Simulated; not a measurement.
# Ge: a relaxation

Aim: for Ge, relax the bulk, then relax bulk Rh.

Program: an electronic-structure code. Level of theory: DFT LDA, scalar-relativistic, plane waves, PAW. These are calculated values, not measurements.

1 further run of the same task is left out (set aside as unsound or not needed).

### 1 The starting structure

The structure is cubic, space group Fd-3m (No. 227). Conventional cell: a = 5.675 Å, b = 5.675 Å, c = 5.675 Å, α = 90.00°, β = 90.00°, γ = 90.00°. Around Ge (site symmetry -43m) lie 4 Ge at 2.46 Å.

Structure file:

```xyz
2
Lattice="0.0000 2.8374 2.8374 2.8374 0.0000 2.8374 2.8374 2.8374 0.0000" Properties=species:S:1:pos:R:3 pbc="T T T"
Ge    0.0000    0.0000    0.0000
Ge    1.4187    1.4187    1.4187
```

The structure comes from the Materials Project (structure only).

(A quick probe on a coarse mesh, which set the mesh and smearing, is not shown.)

### 3 Full relaxation

The input, input.yaml:

```yaml
crystal:
  lattice:
    - [0.0, 2.83742711, 2.83742711]
    - [2.83742711, 0.0, 2.83742711]
    - [2.83742711, 2.83742711, 0.0]
  atoms:
    - { symbol: Ge, position: [0.0, 0.0, 0.0] }
    - { symbol: Ge, position: [0.25, 0.25, 0.25] }
basis:
  ecutwfc: 420
kpoints:
  mp_grid: { grid: [12, 12, 12] }
hamiltonian:
  xc: lda
scf:
  occupations: { method: gaussian, width: 0.1 }
output:
  forces: true
  stress: true
  eigenvalues: true
relax:
  adjacent_minimum: "off"
  f_tol: 0.005
  max_steps: 80
  cell: { stress_tol: 0.05 }
```

Run with:

```console
$ dft run input.yaml --threads 4 --pin off --max-ram 8192MiB --backend cpu --events-out ev --progress --plain --runs-dir out
```

Further runs follow: probe: one point at the start (Rh); coarse relaxation (Rh); the relaxation (Rh).

Q: Predict the outcome of this session. Wanted: bulk: relaxed cell; bulk: volume.

**Answer**, as computed:

| quantity | value |
| --- | --- |
| bulk: relaxed cell (conventional) | a = 5.621 Å, b = 5.621 Å, c = 5.621 Å, α = 90.00°, β = 90.00°, γ = 90.00° |
| bulk: space group (0.01 Å) | Fd-3m (No. 227) |
| bulk: volume | 22.21 Å³/atom |

**Reading.** The bulk cell shrank by 2.8 % in volume on relaxing. Against the measured lattice constant a of Ge, 5.658 Å (quoted in “Highly heterogeneous epitaxy of flexoelectric BaTiO3-δ membrane on Ge”, 2022, pmc:9151678), the calculated 5.621 Å is off by -0.6 %. 2 values of this kind are on record in papers (5.6578 to 5.658 Å); this one was drawn at random among those near their median. That is the cell relaxed with LDA, without thermal expansion or zero-point motion.

**Sources of the measured values.**

The values are for bulk germanium in the cubic diamond structure (Fd-3m); all but the Raman line are taken from reference works and serve as general guides rather than fine tests. The room-temperature lattice constant is 0.5658 nm [5] and the density at 298 K is 5.3234 g/cm³ [6]; the two agree to within 0.1%. At room temperature the linear thermal expansion coefficient is 5.8 × 10⁻⁶ /K and the specific heat is 0.31 J/(g K) [7]. The room-temperature elastic constants are C11 = 1.289, C12 = 0.483 and C44 = 0.671, in units of 10¹² dyn/cm² [3]. Coherent inelastic neutron scattering at room temperature puts the zone-centre optical phonon at 9.02 ± 0.02 THz [1]. Micro-Raman scattering with 488 nm excitation gives 301 cm⁻¹ for the same mode in a bulk reference sample [8], which agrees within the neutron uncertainty. At X the neutron frequencies are 2.38 ± 0.02 THz (TA), 7.14 ± 0.02 THz (the degenerate LA/LO mode) and 8.17 ± 0.03 THz (TO) [1]. At L they are 1.87 ± 0.02 THz (TA), 6.63 ± 0.04 THz (LA), 7.27 ± 0.02 THz (the optical mode of L1 symmetry) and 8.55 ± 0.03 THz (TO) [1].

The fundamental gap is indirect, from Γ8 to L6, and magnetotransmission at 1.5 K gives 0.744 ± 0.001 eV [4]. The 1S indirect exciton, measured at 2.1 and 5.1 K, lies at 0.74046 ± 0.00003 eV [4], lower by the exciton binding energy of roughly 4 meV, so it is not itself the band gap. The direct gap at Γ, from magnetoabsorption, is 0.898 ± 0.001 eV at 1.5 K and 0.805 ± 0.001 eV at 293 K [4], a fall of 0.093 eV on warming. Electroreflectance at 10 K gives a valence-band spin-orbit splitting of 0.297 eV [4]. A static calculation without spin-orbit coupling misses the rise of the valence-band top by a third of this splitting, about 0.1 eV, as well as the zero-point lowering of the gaps, and both omissions make its gaps larger. The pressure coefficients are 5 × 10⁻⁶ eV cm²/kgf for the indirect gap and 12 × 10⁻⁶ eV cm²/kgf for the direct gap [9], or about 0.05 and 0.12 eV/GPa. The static dielectric constant at room temperature is 16.0 [7].

Cyclotron and magnetophonon resonance over 30–100 K give electron masses at the L minimum of 0.0807 ± 0.0008 m0 (transverse) and 1.57 ± 0.03 m0 (longitudinal) [2]. At 30 K the electron mass at Γ is 0.0380 ± 0.0005 m0 from piezomagnetoreflectance, and the split-off hole mass is 0.095 ± 0.007 m0 from piezomagnetoabsorption [2]. Cyclotron resonance at 4 K, with the field along [100], [110] and [111] in turn, gives heavy-hole masses of 0.284 ± 0.001, 0.352 ± 0.004 and 0.376 ± 0.001 m0, and light-hole masses of 0.0438 ± 0.0003, 0.0430 ± 0.0003 and 0.0426 ± 0.0002 m0 [2]. These hole masses describe orbits around the field direction, not the band curvature along it.

Sources

[1] a printed reference work, on heat capacities and phonon frequencies of group IV semiconductors
[2] a printed reference work, on effective masses and transport in group IV semiconductors
[3] a printed reference work, on silicon and semiconductor properties for mechanical sensors
[4] a printed reference work, on band gaps and excitons of Group IV semiconductors
[5] a printed reference work, on introduction to compound semiconductors and their properties
[6] a printed reference work, on unit conversions and silicon and germanium properties
[7] a printed reference work, on semiconductor property tables for germanium, silicon, gallium arsenide
[8] "Defect-free high Sn-content GeSn on insulator grown by rapid melting growth" (2016, doi:10.1038/srep38386)
[9] a printed reference work, on pressure dependence of semiconductor energy gaps

“Highly heterogeneous epitaxy of flexoelectric BaTiO3-δ membrane on Ge”, 2022, pmc:9151678 quotes, for a bulk crystal of Ge: lattice constant a 5.658 Å.

Wall time of the runs with 2 atoms in the input, where recorded: LDA single point, 0.35 s; LDA cell relaxation (2 runs), 3.2 to 16 s each. They ran on 4 threads of Arm Neoverse V2 or Intel Xeon Platinum 8259CL (Skylake/Cascade Lake). The times give a sense of scale, and aren't a controlled comparison. The hosts were shared with other jobs. The program was a development build.
